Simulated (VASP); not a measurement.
HgF under changes of volume

One of the cells (18.617 Å³/atom); the others are scaled copies at fixed shape and fractional positions:

```
CELL_PARAMETERS angstrom
-1.84212 1.84212 5.48609
1.84212 -1.84212 5.48609
1.84212 1.84212 -5.48609
ATOMIC_POSITIONS crystal
Hg 0.88900 0.88900 0.00000
Hg 0.11100 0.11100 0.00000
F 0.67700 0.67700 0.00000
F 0.32300 0.32300 0.00000
```

| Quantity | Value |
| --- | --- |
| Program | VASP 6.6.1 |
| Functional | PBE |
| Potentials or basis | VASP PAW PBE potentials, release 64 (Hg, F) |
| Cutoff | 520 eV |
| k mesh | 10 × 10 × 10 |
| Occupations | fermi-dirac, width 0.05 eV |
| Spin | no spin polarisation |

| volume (Å³/atom) | energy over the lowest point (meV/atom) | pressure (GPa) | gap on the mesh (eV) | largest force (eV/Å) |
| --- | --- | --- | --- | --- |
| 17.156 | ? | ? | ? | ? |
| 17.521 | 47.82 | 8.3 | 1.44 | 3.152 |
| 17.886 | 30.63 | 6.3 | 1.39 | 2.938 |
| 18.617 | 8.56 | 3.0 | 1.31 | 2.560 |
| 18.982 | 2.78 | 1.6 | 1.27 | 2.392 |
| 19.347 | 0.00 | 0.4 | 1.23 | 2.239 |

**Question.** What does the run at 17.156 Å³/atom give?

**Answer.** Energy over the lowest point 69.79 meV/atom; pressure 10.5 GPa; gap on the mesh 1.47 eV; largest force 3.384 eV/Å.

Worked out: A Birch-Murnaghan fit of order 3 (a polynomial in V^(-2/3)) to the other rows has its minimum at 19.55 Å³/atom, just outside them, with B0 = V·E''(V) = 58 GPa and B' = 5.4 at fixed shape and positions, which overstates the stiffness. It gives 69.82 meV/atom at 17.156 Å³/atom, against the run's 69.79, and -dE/dV = 10.8 GPa, against 10.5. A straight line through the other rows of the gap, of slope -2.09 eV per unit of ln V, extrapolates to 1.48 eV, against the run's 1.47.

Energies are extrapolated to zero smearing.

Caveats: spin-orbit coupling is left out, which moves the levels of the heavy elements; forces of over 1 eV/Å show positions far from the minimum, so gaps and moduli don't describe the material at rest.

A mesh can miss the band edges.

Time and hardware: 6 timed runs behind this (PBE equation of state; inputs of 4 atoms) took 2.5 to 2.8 min of wall time each (median 2.6 min), on one MPI rank of Intel Xeon 6975P-C (Granite Rapids). Launch command: `mpirun -np 1 vasp_std > vasp.out`. The hosts were shared with other jobs, which can slow a run.
